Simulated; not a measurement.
# Mo2N (I4_1/amd): notebook

The runs below take Mo2N through projected density of states, with r2SCAN+U.

All numbers are computed with an electronic-structure code; they aren't measurements. Logs are shortened: lines on timing, memory, paths and dates and some standing lists are left out, and cuts for length are marked.

**1. The crystal as given**

The structure is tetragonal, space group I4_1/amd (No. 141). Conventional cell: a = 4.200 Å, b = 4.200 Å, c = 8.000 Å, α = 90.00°, β = 90.00°, γ = 90.00°. Mo (site symmetry 2mm) has 3 N at 2.06 to 2.10 Å as nearest neighbours. N (site symmetry -4m2) is surrounded by 6 Mo at 2.06 to 2.10 Å.

**2. Projected density of states, r2SCAN+U**

input.yaml reads:

```yaml
crystal:
  lattice:
    - [-2.1, 2.1, 4.0]
    - [2.1, -2.1, 4.0]
    - [2.1, 2.1, -4.0]
  atoms:
    - { symbol: Mo, position: [0.742, 0.742, 0.0] }
    - { symbol: Mo, position: [0.492, 0.992, 0.5] }
    - { symbol: Mo, position: [0.008, 0.508, 0.5] }
    - { symbol: Mo, position: [0.258, 0.258, 0.0] }
    - { symbol: "N", position: [0.75, 0.25, 0.5] }
    - { symbol: "N", position: [0.0, 0.0, 0.0] }
hamiltonian:
  xc: r2scan
  pseudopotentials: { kind: paw }
  hubbard: { sites: [{ species: Mo, l: d, u_eff: 2.0 }] }
kpoints:
  mp_grid: { grid: [9, 9, 9] }
scf:
  occupations: { method: fermi_dirac, width: 0.05 }
  n_extra_bands: 15
output:
  forces: true
  stress: true
  eigenvalues: true
  dos: { projected: true, de: 0.05, nscf_kmesh: { grid: [14, 14, 14] } }
```

Potentials or basis: built-in PAW.

Launch:

```bash
dft run input.yaml --threads 2 --pin off --max-ram 5632MiB --backend cpu --events-out ev --progress --plain --runs-dir out
```

What it wrote:

```text
Warning: RAYON_NUM_THREADS=2 ignored (pool sized by the plan → 2); use --threads N
Mo: projections on atomic orbitals take those of the free atom [Ar 3d10] 4s2 4p6 4d5 5s1, of charge +0.00 (hamiltonian.pseudopotentials.projection_atoms); the dataset's partial waves leave at most 6.0e-6 of an orbital's norm unspanned inside its sphere
N: projections on atomic orbitals take those of the free atom [He] 2s2 2p3, of charge +0.00 (hamiltonian.pseudopotentials.projection_atoms); the dataset's partial waves leave at most 9.3e-9 of an orbital's norm unspanned inside its sphere
scf.n_extra_bands = 15 over 33 filled bands (N_el = 66.0): the run solves 48 bands
Engine: dft, aarch64-unknown-linux-gnu
Pseudopotentials: kind: paw
Pseudopotential: Mo, paw, valence charge 14, recommended cutoff 500 eV (meta_gga), Mo.paw
Pseudopotential: N, paw, valence charge 5, recommended cutoff 500 eV (meta_gga), N.paw
Functional definition: r2SCAN
  parameter k0 = 0.174
  parameter k1 = 0.065
  parameter a1 = 4.9479
  exchange = r2scan_x(k0 = k0, k1 = k1, a1 = a1)
  correlation = r2scan_c
Crystal: 6 atoms, lattice volume = 70.560 Å³
Basis set: ecut = 500 eV, 1783 PW (Γ), exchange–correlation on 160×160×160 points (64 copies of the dense FFT grid, shifted against one another)
Bands: 48, of which v1, the nominal top of the filled ones, is band 33 counted from 1 (32 counted from 0)
Symmetry: 16 space group operations
Space group: I41/amd (ITA 141), of the structure as read, at distance tolerance 4.1e-5 Å
k-points: 75 of 729
Non-local potential: Mo, projectors of the file, l = 0: 3, l = 1: 2, l = 2: 2, l = 3: 1
Non-local potential: N, projectors of the file, l = 0: 2, l = 1: 2, l = 2: 1
PAW form: soft (Blöchl's): semilocal exchange-correlation on the pseudo side does not see the compensation charge
PAW frozen core: Mo, regenerated for the run's functional (the file was generated under x = pbe(κ = 0.804, μ = 0.2195149727645171), c = pbe(β = 0.06672455060314922))
PAW frozen core: N, regenerated for the run's functional (the file was generated under x = pbe(κ = 0.804, μ = 0.2195149727645171), c = pbe(β = 0.06672455060314922))
PAW one-centre angular grid: Mo, 590 points (default); XC on 160 Gauss nodes
PAW one-centre angular grid: N, 302 points (default); XC on 160 Gauss nodes
Initial density: superposition of atomic densities (chi_scale 0.1, normalization cell, long waves of neutral atoms under a Hubbard term (reshape's long-wave potential 0.00 eV rms, cloud 2.25 Å wide))
Initial wavefunctions: pseudopotential atomic-orbital guess
Functional: x = r2scan, c = r2scan; τ floored in thin density (d = 2e-4 eV/Å³)
SCF iter   1: F=—  HF=-20634.516025 eV  |F-HF|=—  |Δ(HF+E_count)|=         —  Δρ=1.20e-1  dr2=1.17e1  dr2_τ=1.22e0  ethr=3.10e-3  ⟨swp⟩=5.9  Hψ=14031  notcnv=0  defer=63
preconditioner: auto → Kerker (q_TF=auto, 2.698 Å⁻¹)  [metal: Δε(μ)=0.023 eV  Ē_g=10.517 eV  σ=0.050 eV  W_gap=0.11  n_scr=22 (ndim 8)  ℏωp=25.8 eV  f_vac=0.000  D(μ)=3.67/eV (n_scr^D=34)]
SCF iter   2: F=—  HF=-20632.264585 eV  |F-HF|=—  |Δ(HF+E_count)|=    2.25e0  Δρ=5.25e-2  dr2=1.89e0  dr2_τ=2.96e-1  ethr=3.10e-3  ⟨swp⟩=2.9  Hψ=6964  notcnv=0  defer=311
SCF iter   3: F=—  HF=-20632.096854 eV  |F-HF|=—  |Δ(HF+E_count)|=   1.68e-1  Δρ=2.01e-2  dr2=2.89e-1  dr2_τ=1.88e-2  ethr=2.87e-3  ⟨swp⟩=2.7  Hψ=6448  notcnv=0  defer=327
SCF iter   4: F=—  HF=-20632.110435 eV  |F-HF|=—  |Δ(HF+E_count)|=   1.36e-2  Δρ=4.04e-3  dr2=1.28e-2  dr2_τ=8.49e-4  ethr=4.38e-4  ⟨swp⟩=2.9  Hψ=6326  notcnv=0  defer=327
SCF iter   5: F=—  HF=-20632.112786 eV  |F-HF|=—  |Δ(HF+E_count)|=   2.35e-3  Δρ=1.00e-3  dr2=7.21e-4  dr2_τ=1.82e-5  ethr=1.94e-5  ⟨swp⟩=2.4  Hψ=5158  notcnv=0  defer=327
SCF iter   6: F=—  HF=-20632.112875 eV  |F-HF|=—  |Δ(HF+E_count)|=   8.94e-5  Δρ=2.17e-4  dr2=1.82e-5  dr2_τ=1.58e-6  ethr=1.09e-6  ⟨swp⟩=2.7  Hψ=5539  notcnv=0  defer=327
SCF iter   7: F=—  HF=-20632.112890 eV  |F-HF|=—  |Δ(HF+E_count)|=   1.51e-5  Δρ=5.07e-5  dr2=1.52e-6  dr2_τ=1.08e-7  ethr=2.75e-8  ⟨swp⟩=2.3  Hψ=5263  notcnv=0  defer=327
SCF iter   8: F=-20632.112891 eV  HF=-20632.112891 eV  |F-HF|=6.56e-9  |Δ(HF+E_count)|=   6.51e-7  Δρ=1.03e-5  dr2=6.10e-8  dr2_τ=4.22e-9  ethr=1.52e-10  ⟨swp⟩=9.4  Hψ=17242  notcnv=0
SCF 1 converged in 8 iterations: F = -20632.112891 eV  dr2 = 6.10e-8
NSCF: frozen V_eff on 244 k-points
SCF converged after 8 iterations
Free energy (F): -20632.112891 eV
Harris-Foulkes:  -20632.112891 eV  (|F-HF|=6.56e-9)
Internal energy: -20632.082263 eV  (E = F + TS)
E sigma→0 (E₀):  -20632.097577 eV
Entropy (-TS):   -0.030628 eV (-5.105 meV/atom)
Fermi energy:    21.423857 eV
--- Per-component energies (eV) ---
  E_band       = -186.838354
  E_kinetic    = 2035.652480
  E_local      = -3351.603572  (includes V_loc(G=0)·N_el)
  E_nonlocal   = 659.880692
  E_hartree    = 1104.335175
  E_xc         = -836.714995
  E_vxc        = -1198.444785  (∫ρ·V_xc dr)
  E_hubbard    = 9.716448  (on-site DFT+U / exact-exchange correction)
  E_vhub       = -0.941616  (the Hubbard potential's part of the band-sum identity)
  E_paw        = -13126.938832  (= ΣΔE_a)
  E_vpaw       = -617.431581  (= ΣTr[D̂ρ^β])
  E_aug_tail   = 0.000061  (compensation charges beyond the density's cutoff)
  E_vtau       = 77.376400  (kinetic-family band-sum trace: ∫τ·v_τ [+ j·A + Jᵃ·Aᵃ] dr)
  E_ewald      = -7125.465775
  E_core_change = -0.943944  (= ΣΔE_core)
  E_smearing   = -0.030628  (= −TS)
  E_closure    = -0.000000  (closes the sum)
  Σ components = -20632.112891   (vs F -20632.112891, Δ=0.00e0)
--- Forces (eV/Å), atoms counted from 1 ---
  atom   1  Mo     0.00000000     0.00000000    -0.68359668
  atom   2  Mo    -0.00000000     0.00000000    -0.68359668
  atom   3  Mo     0.00000000     0.00000000     0.68359668
  atom   4  Mo     0.00000000    -0.00000000     0.68359668
  atom   5  N      0.00000000    -0.00000000     0.00000000
  atom   6  N     -0.00000000     0.00000000     0.00000000
  max |Σ_I F_I| component: 2.22e-16 eV/Å
--- Stress (GPa, compression-positive) ---
        8.251280      -0.000000      -0.000000
       -0.000000       8.251280      -0.000000
       -0.000000       0.000000       7.532848
  P = ⅓ Tr σ = 8.0118 GPa (80.118 kbar)
--- Band table (eV; the first three rows and the last of 75) ---
  k-point 0: bands = ["-42.2907", "-42.0638", "-42.0586", "-42.0247", "-16.1423", "-15.8849", "-15.8849", "-15.8644", "-15.8644", "-15.5819", "-15.5694", "-15.3701", "-15.3701", "-15.1151", "-14.9150", "-14.9150", "2.6909", "3.2551", "14.2886", "15.2154", "15.2154", "15.4244", "15.5922", "15.6730", "15.6730", "15.9259", "16.6134", "19.0645", "19.0645", "19.8025", "20.4889", "20.4889", "20.6800", "20.6800", "21.3246", "22.0851", "23.5152", "23.9178", "24.1027", "24.1968", "24.3194", "24.3194", "25.2281", "25.9705", "26.2912", "28.7060", "31.1491", "31.1491"]
  k-point 1: bands = ["-42.2773", "-42.0699", "-42.0648", "-42.0274", "-16.1098", "-15.9731", "-15.9671", "-15.8377", "-15.8099", "-15.5752", "-15.5130", "-15.3409", "-15.3387", "-15.1407", "-14.9767", "-14.9164", "2.8687", "3.4019", "14.1073", "14.5230", "14.7957", "15.2812", "15.3997", "15.5737", "15.8714", "16.3986", "16.8817", "18.9227", "19.2018", "19.5524", "19.8665", "20.4006", "20.7215", "20.7909", "22.2322", "22.4726", "22.7381", "23.6621", "23.9550", "24.1409", "24.2803", "25.2070", "25.3039", "26.1490", "26.5669", "29.2007", "30.4102", "31.0499"]
  k-point 2: bands = ["-42.2404", "-42.0852", "-42.0807", "-42.0369", "-16.1391", "-16.1377", "-16.0148", "-15.7217", "-15.6762", "-15.6565", "-15.4674", "-15.2584", "-15.2523", "-15.2066", "-15.0926", "-14.9199", "3.3439", "3.7879", "13.5412", "13.5700", "14.0882", "14.5309", "14.6561", "15.2045", "16.5762", "17.0238", "17.8192", "18.5998", "19.1961", "19.4465", "19.6046", "19.9940", "21.0378", "21.4291", "21.6409", "22.8506", "22.9279", "23.0452", "23.6844", "24.1331", "24.8211", "26.0589", "26.2115", "26.3186", "27.3232", "28.9390", "30.3291", "30.6379"]
  k-point 74: bands = ["-42.1591", "-42.1586", "-42.0645", "-42.0569", "-16.1435", "-16.1412", "-15.7581", "-15.7047", "-15.6408", "-15.5851", "-15.5530", "-15.5178", "-15.2347", "-15.1984", "-15.0038", "-14.9992", "3.1096", "3.1197", "14.2851", "14.4628", "15.2265", "15.3178", "16.0480", "16.0495", "16.1778", "16.4101", "16.5759", "16.6027", "17.7442", "17.9950", "21.3655", "21.3875", "21.4037", "21.4554", "22.4861", "22.5862", "23.5405", "23.8291", "23.9546", "24.1309", "24.1896", "24.5613", "25.3838", "25.5620", "26.8751", "26.9643", "28.3480", "28.8590"]
Occupation matrices written to <dir>
```

Run time: 57 s. Hardware: 2 threads of Arm Neoverse V1, shared host; peak memory 1.3 GiB.

Results:

- Free energy: -20632.1129 eV
- Pressure: 8.0 GPa
- Largest force: 0.684 eV/Å
- Band gap on the k mesh: none (metal or under the smearing width)
- Density of states at the Fermi level: 4.07 states/eV per cell

Forces on the atoms (eV/Å):
```
Mo   0.000  0.000 -0.684
Mo   0.000  0.000 -0.684
Mo   0.000  0.000  0.684
Mo   0.000  0.000  0.684
N    0.000  0.000  0.000
N    0.000  0.000  0.000
```

Stress tensor (GPa, compression positive):
```
8.25 0.00 0.00
0.00 8.25 0.00
0.00 0.00 7.53
```

Levels at points of the mesh, in eV from the Fermi level:
```tsv
k point	band 29	band 30	band 31	band 32	band 33	band 34	band 35	band 36	band 37	band 38
(0.00, 0.00, 0.00)	-2.36	-1.62	-0.93	-0.93	-0.74	-0.74	-0.10	0.66	2.09	2.49
```

States per cell in windows of 1 eV (zero at the Fermi level; states under -8 eV left out):
```
from (eV)  total  Mo 4d  N 2p  Mo 5s  N 2s  Mo 4p  Mo 4s
     -8.0   4.37   1.55  2.48   0.19  0.03   0.08   0.03
     -7.0   3.70   1.31  2.17   0.07  0.02   0.09   0.01
     -6.0   1.05   0.51  0.46   0.04  0.00   0.02   0.00
     -5.0   2.61   1.99  0.24   0.31  0.01   0.03   0.01
     -4.0   4.39   3.69  0.26   0.32  0.02   0.05   0.01
     -3.0   4.22   3.54  0.30   0.26  0.01   0.04   0.00
     -2.0   3.82   3.27  0.23   0.19  0.02   0.02   0.00
     -1.0   2.58   2.31  0.17   0.05  0.01   0.01   0.00
      0.0   3.82   3.39  0.28   0.05  0.03   0.01   0.00
      1.0   5.81   5.16  0.40   0.11  0.05   0.01   0.00
      2.0   5.41   4.77  0.41   0.10  0.06   0.00   0.00
      3.0   2.71   1.95  0.46   0.13  0.09   0.00   0.00
      4.0   2.70   1.69  0.51   0.15  0.22   0.01   0.01
      5.0   2.32   1.08  0.42   0.34  0.31   0.01   0.01
      6.0   2.25   0.71  0.43   0.62  0.15   0.01   0.01
      7.0   2.10   0.42  0.29   0.77  0.04   0.00   0.03
```

Eigenvalues of the final occupation matrices:
```tsv
site	spin	trace	eigenvalues
site 1	1	2.55	0.37 0.50 0.52 0.53 0.63
site 2	1	2.55	0.37 0.50 0.52 0.53 0.63
site 3	1	2.55	0.37 0.50 0.52 0.53 0.63
site 4	1	2.55	0.37 0.50 0.52 0.53 0.63
```

Caveat: U without spin polarisation on a metal has little footing; the PAW data sets come from PBE, with cores solved anew for the run's functional, which leaves a small shift of forces and pressure.

(Part 1 of 2 ends here.)
